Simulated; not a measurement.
Runs of the program on Te2W. Symmetry: Pmn2_1, No. 31, orthorhombic system. The conventional cell has a = 3.496 Å, b = 6.282 Å, c = 14.070 Å, α = 90.00°, β = 90.00°, γ = 90.00°. W (site symmetry m) is surrounded by 6 Te at 2.71 to 2.82 Å and 2 W at 2.86 Å. W (site symmetry m) is surrounded by 6 Te at 2.71 to 2.82 Å and 2 W at 2.86 Å. Te (site symmetry m) has 3 W at 2.71 to 2.72 Å as nearest neighbours. Te (site symmetry m) is surrounded by 3 W at 2.81 Å. Te (site symmetry m) has 3 W at 2.71 Å as nearest neighbours. Te (site symmetry m) has 3 W at 2.82 Å as nearest neighbours.

| task | level | cell | points for each segment of the path | gap on the mesh (eV) | pressure (GPa) | relaxed volume (Å³/atom) | largest force (eV/Å) |
| --- | --- | --- | --- | --- | --- | --- | --- |
| band structure | RPBE | as given | 10 | none | 4.5 | - | 0.32 |
| relaxation of cell and atoms | RPBE | relaxed | - | none | 0.0 | 35.96 | 0.01 |
| band structure | revPBE | as given | 10 | none | 3.9 | - | (a) |
| relaxation of cell and atoms | PBEsol | relaxed | - | none | 0.0 | (b) | - |

Alike in all rows: potentials or basis built-in PAW; no spin polarisation; k mesh 8 × 5 × 2; cutoff (eV) 420; smearing fermi-dirac 0.05 eV.

Problem. Estimate the missing entries.

Solution. (a) 0.29; (b) 25.56.

Caveats: the PAW data sets come from PBE, with cores solved anew for the run's functional, which leaves a small shift of forces and pressure; this functional lacks dispersion, which binds the layers, so the pressure and a relaxed spacing across them are unreliable (some runs); spin-orbit coupling is left out, which moves the levels of the heavy elements (some runs); the plane-wave basis is chosen anew once the cell has moved, so the energies of steps on either side of that aren't comparable (some runs); the volume moved by over 15 % (some runs); this functional lacks dispersion, which binds the layers, so the pressure and a relaxed spacing across them are unreliable, and here the layers came unbound (some runs); the volume moved by +40 % from the deposited cell, more than functionals usually miss (some runs).

A k mesh can miss the band edges, and the runs leave out spin-orbit coupling on Te, W.

A gap of «none» marks a metal or a gap under the smearing width.

Wall times with 12 atoms in the input: RPBE band structure, 95 s; revPBE band structure, 96 s; PBEsol cell relaxation, 2.6 min; RPBE cell relaxation, 13 min. They ran on 4 threads of Intel Xeon Platinum 8259CL (Skylake/Cascade Lake). Launch command: `dft run input.yaml --threads 4 --pin off --max-ram 11264MiB --backend cpu --events-out ev --progress --plain --runs-dir out`. Each time covers all that its run computed. The hosts were shared with other jobs. The program was a development build.
